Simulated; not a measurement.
The system is IrO2.

```
Ir O
1.0
     4.90337    0.00000    0.00000
     0.00000    4.90337    0.00000
     0.00000    0.00000    4.90337
Ir O
4 8
Direct
  0.00000 0.00000 0.00000
  0.00000 0.50000 0.50000
  0.50000 0.00000 0.50000
  0.50000 0.50000 0.00000
  0.34987 0.34987 0.34987
  0.65013 0.84987 0.15013
  0.15013 0.65013 0.84987
  0.84987 0.15013 0.65013
  0.65013 0.65013 0.65013
  0.34987 0.15013 0.84987
  0.84987 0.34987 0.15013
  0.15013 0.84987 0.34987
```

Measurements of this composition are mostly on another form, of space group No. 136.

Base run:

- Program: an electronic-structure code
- Functional: PBEsol
- Potentials or basis: built-in PAW
- Cutoff: 420 eV (not typed: the program's choice for these potentials)
- k mesh: 5 × 5 × 5
- Occupations: fermi-dirac, width 0.05 eV
- Spin: no spin polarisation
- Hubbard terms: Ir d U = 5 eV

Its results: band gap on the k mesh none (metal or under the smearing width); pressure -4.8 GPa; largest force 0.130 eV/Å.

Problem. After a change of settings the same cell gave: band gap on the k mesh none (metal or under the smearing width); pressure -3.5 GPa; largest force 0.190 eV/Å. Which change was it?
A. functional from PBEsol to PBE; hubbard terms from Ir d U = 5 eV to none; hubbard projectors from ortho-atomic (the default) to none
B. hubbard terms from Ir d U = 5 eV to Ir d U = 4 eV
C. hubbard terms from Ir d U = 5 eV to none; hubbard projectors from ortho-atomic (the default) to none
D. hubbard terms from Ir d U = 5 eV to Ir d U = 6 eV

Solution. D.

Caveats: U without spin polarisation on a metal has little footing; the PAW data sets come from PBE, with cores solved anew for the run's functional, which leaves a small shift of forces and pressure.

Wall times with 12 atoms in the input: PBEsol single point, 1.9 s; PBEsol+U single point (6 runs), 2.9 to 3.5 s each; PBE band structure, 13 s. They ran on 4 threads of Arm Neoverse V1. Launch command: `dft run input.yaml --threads 4 --pin off --max-ram 11264MiB --backend cpu --events-out ev --progress --plain --runs-dir out`. Each time covers all that its run computed. The hosts were shared, so the times are rough. The program was a development build.
